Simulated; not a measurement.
The elements of this relaxed crystal are hidden behind letters.

```
lattice vectors (Å)
   1.4077   -4.6025    0.0000
   1.4077    4.6025    0.0000
   0.0000    0.0000    6.9003
fractional positions
X 0.5996 0.4004 0.2500
X 0.8572 0.1428 0.4298
X 0.4004 0.5996 0.7500
X 0.1428 0.8572 0.5702
X 0.8572 0.1428 0.0702
X 0.1428 0.8572 0.9298
Z 0.2459 0.7541 0.2500
Z 0.7541 0.2459 0.7500
Z 0.5000 0.5000 0.5000
Z 0.5000 0.5000 0.0000
```

Theory: DFT PBE, scalar-relativistic, plane waves, PAW. Plane waves to 420 eV, a 14×14×6 mesh through Γ for the 10-atom cell and 0.10 eV Gaussian smearing; no spin polarisation.

| Item | Value |
| --- | --- |
| Space group | Cmcm (No. 63) |
| Conventional cell | a = 2.815 Å, b = 9.205 Å, c = 6.900 Å |
| Volume per atom | 8.94 Å³ |
| Density | 6.69 g/cm³ |
| Energy over the elements | −0.09 eV/atom |
| Gap on the 14×14×6 mesh of the 10-atom cell | 0 eV (a metal) |

Energies are uncorrected and count from the elements' standard states at the same level.

Task: X is a d-block element of period 4 and Z is a p-block element of period 2. Which elements are they?

Result: X = Cr, Z = C, so the formula is Cr3C2. Density times volume gives a mean mass of 6.69 × 8.94/1.6605 = 36.0 u per atom, and this set has 36.0 u. Among the elements that the hints allow, noble gases aside, only these give it. Around Cr on a site of symmetry m2m lie 4 C at 1.95 Å; Cr on a site of symmetry m has 2 C at 1.99 Å, 2 C at 2.14 Å, 1 C at 2.41 Å and 3 Cr at 2.48–2.61 Å; around C on a site of symmetry m2m lie 2 Cr at 1.95 Å, 4 Cr at 2.14 Å and 2 Cr at 2.41 Å; 1 more site not described.

Trial moments died out on the coarse mesh, so the last step has no spin; another magnetic start might hold. A later test with randomly moved atoms came back to the same energy, though modes that don't fit the test's cell weren't probed.

Wall times with 10 atoms in the input, where recorded: PBE single point, 52 s; PBE cell relaxation (2 runs), 2 to 2.4 min each. They ran on 4 threads of Intel Xeon Platinum 8259CL (Skylake/Cascade Lake). Launch command: `dft run input.yaml --threads 4 --pin off --max-ram 8192MiB --backend cpu --events-out ev --progress --plain --runs-dir out`. Each time covers all that its run computed. The hosts were shared, and the program was a development build.
